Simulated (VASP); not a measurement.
# BeTe (F-43m) in VASP: a series of runs, part 2 of 2

VASP 6.6.1.

### 4 Electric field gradients, PBE, non-collinear spin, zero start, spin-orbit coupling

The input, INCAR:

```
PREC = Accurate
ENCUT = 520
EDIFF = 1E-8
ISMEAR = -1
SIGMA = 0.05
LREAL = False
LASPH = True
NELM = 150
ALGO = Normal
ISIF = 2
LWAVE = False
LCHARG = False
MAGMOM = 0 0 0 0 0 0
LORBIT = 11
LSORBIT = True
GGA_COMPAT = False
LORBMOM = True
GGA = PE
LEFG = True
NBANDS = 20
```

The input, KPOINTS:

```
regular mesh
0
Gamma
  11 11 11
```

The input, POSCAR:

```
BeTe
1.0
    0.0000000000      2.7700000000      2.7700000000
    2.7700000000      0.0000000000      2.7700000000
    2.7700000000      2.7700000000      0.0000000000
Be Te
1 1
Direct
    0.0000000000      0.0000000000      0.0000000000
    0.7500000000      0.7500000000      0.7500000000
```

Potentials or basis: VASP PAW PBE potentials, release 64 (Be, Te).

Started as:

```console
$ cat potpaw_PBE.64/Be/POTCAR potpaw_PBE.64/Te/POTCAR > POTCAR
$ mpirun -np 1 vasp_ncl > vasp.out
```

OUTCAR:

```text
PREC = Accurate
   ENCUT = 520
   EDIFF = 1E-8
   ISMEAR = -1
   LREAL = False
   LASPH = True
   NELM = 150
   ISIF = 2
   LORBIT = 11
   LSORBIT = True
   GGA = PE

 ion  position               nearest neighbor table
   1  0.000  0.000  0.000-   2 2.40   2 2.40   2 2.40   2 2.40
   2  0.750  0.750  0.750-   1 2.40   1 2.40   1 2.40   1 2.40

  LATTYP: Found a face centered cubic cell.
 ALAT       =     5.5400000000

  Lattice vectors:

 A1 = (   0.0000000000,   2.7700000000,   2.7700000000)
 A2 = (   2.7700000000,   0.0000000000,   2.7700000000)
 A3 = (   2.7700000000,   2.7700000000,   0.0000000000)

Analysis of symmetry for initial positions (statically):
=====================================================================
 Subroutine PRICEL returns:
 Original cell was already a primitive cell.

 Routine SETGRP: Setting up the symmetry group for a
 face centered cubic supercell.

 Subroutine GETGRP returns: Found 24 space group operations
[... 848 lines left out ...]
     0.0000000     0.0000000     0.0000000     0.0000000     0.0000000     0.0000000     0.0000000
     0.0000000     0.0000000     0.0000000     0.0000000     0.0000000     0.0000000     0.0000000
     0.0000000     0.0000000     0.0000000     0.0000000     0.0000000     0.0000000     0.0000000
     0.0000000     0.0000000     0.0000000     0.0000000     0.0000000     0.0000000     0.0000000
     0.0000000     0.0000000     0.0000000     0.0000000     0.0000000     0.0000000     0.0000000
     0.0000000     0.0000000     0.0000000     0.0000000     0.0000000     0.0000000     0.0000000
     0.0000000     0.0000000     0.0000000     0.0000000     0.0000000     0.0000000     0.0000000

 Ion:    2  E_soc:     -0.1715777
 l=   1
     0.0000000    -0.0284566    -0.0284566
    -0.0284566     0.0000000    -0.0284566
    -0.0284566    -0.0284566     0.0000000
 l=   2
     0.0000000    -0.0000591     0.0000000    -0.0000591    -0.0000806
    -0.0000591     0.0000000    -0.0000605    -0.0000591    -0.0000202
     0.0000000    -0.0000605     0.0000000    -0.0000605     0.0000000
    -0.0000591    -0.0000591    -0.0000605     0.0000000    -0.0000202
    -0.0000806    -0.0000202     0.0000000    -0.0000202     0.0000000
 l=   3
     0.0000000     0.0000000     0.0000000     0.0000000     0.0000000     0.0000000     0.0000000
     0.0000000     0.0000000     0.0000000     0.0000000     0.0000000     0.0000000     0.0000000
     0.0000000     0.0000000     0.0000000     0.0000000     0.0000000     0.0000000     0.0000000
     0.0000000     0.0000000     0.0000000     0.0000000     0.0000000     0.0000000     0.0000000
     0.0000000     0.0000000     0.0000000     0.0000000     0.0000000     0.0000000     0.0000000
     0.0000000     0.0000000     0.0000000     0.0000000     0.0000000     0.0000000     0.0000000
     0.0000000     0.0000000     0.0000000     0.0000000     0.0000000     0.0000000     0.0000000

 total charge

# of ion       s       p       d       tot
------------------------------------------
    1        0.386   0.613   0.000   0.999
    2        1.331   2.168   0.038   3.536
--------------------------------------------------
tot          1.716   2.781   0.038   4.535

 magnetization (x)

# of ion       s       p       d       tot
------------------------------------------
    1        0.000  -0.000   0.000  -0.000
    2        0.000   0.000   0.000   0.000
--------------------------------------------------
tot          0.000  -0.000   0.000  -0.000

 magnetization (y)

# of ion       s       p       d       tot
------------------------------------------
    1        0.000   0.000   0.000   0.000
    2        0.000   0.000   0.000   0.000
--------------------------------------------------
tot          0.000   0.000   0.000   0.000

 magnetization (z)

# of ion       s       p       d       tot
------------------------------------------
    1        0.000  -0.000   0.000  -0.000
    2        0.000  -0.000   0.000  -0.000
--------------------------------------------------
tot          0.000  -0.000   0.000  -0.000
```

stdout:

```text
POSCAR found type information on POSCAR BeTe
 POSCAR found :  2 types and       2 ions
 scaLAPACK will be used
 LDA part: xc-table for (Slater+PW92), standard interpolation
 POSCAR, INCAR and KPOINTS ok, starting setup
 FFT: planning ... GRIDC
 FFT: planning ... GRID_SOFT
 FFT: planning ... GRID
 WAVECAR not read
 entering main loop
ion   1

ion   2
```

It took 4.9 min on 1 thread of AMD EPYC 7R43 (Zen 3), shared host; peak memory 0.32 GiB.

What came out:

```yaml
Free_energy: -7.6702 eV
Pressure: 4.5 GPa
Net_moment: 0.00 μB per cell
Valence_electrons_inside_the_program's_atomic_spheres: Be 1.00; Te 3.54
```

Moments on the atoms (μB; x, y, z):
```
Be  0.00 0.00 0.00
Te  0.00 0.00 0.00
```

Electric field gradients, principal values (V/Å²):
```csv
atom,Vxx,Vyy,Vzz
1 Be,0.000,0.000,0.000
2 Te,0.000,0.000,0.000
```

### 5 Overview

| spin | cell | gap on the mesh (eV) | pressure (GPa) |
| --- | --- | --- | --- |
| off | volume scaled by 1.05, PAW files | 1.99 | 1.2 |
| off | atom 1 (Be) moved by [0.11547, 0.11547, 0.11547] A, crystal datasets | 1.22 | 5.3 |
| non-collinear, zero start, SOC | as given | - | 4.5 |

Alike in all rows: task electric field gradients; level PBE; potentials or basis VASP PAW PBE potentials, release 64 (Be, Te); k mesh 11 × 11 × 11; cutoff (eV) 520; smearing fermi-dirac 0.05 eV.

Caveats: spin-orbit coupling is left out, which moves the levels of the heavy elements (some runs); an odd mesh through Γ misses points on the zone boundary, where band edges often lie (some runs); forces of over 1 eV/Å show positions far from the minimum, so gaps and moduli don't describe the material at rest (some runs).

Total energies depend on the potentials used, so only differences within one code and one set of settings carry meaning.
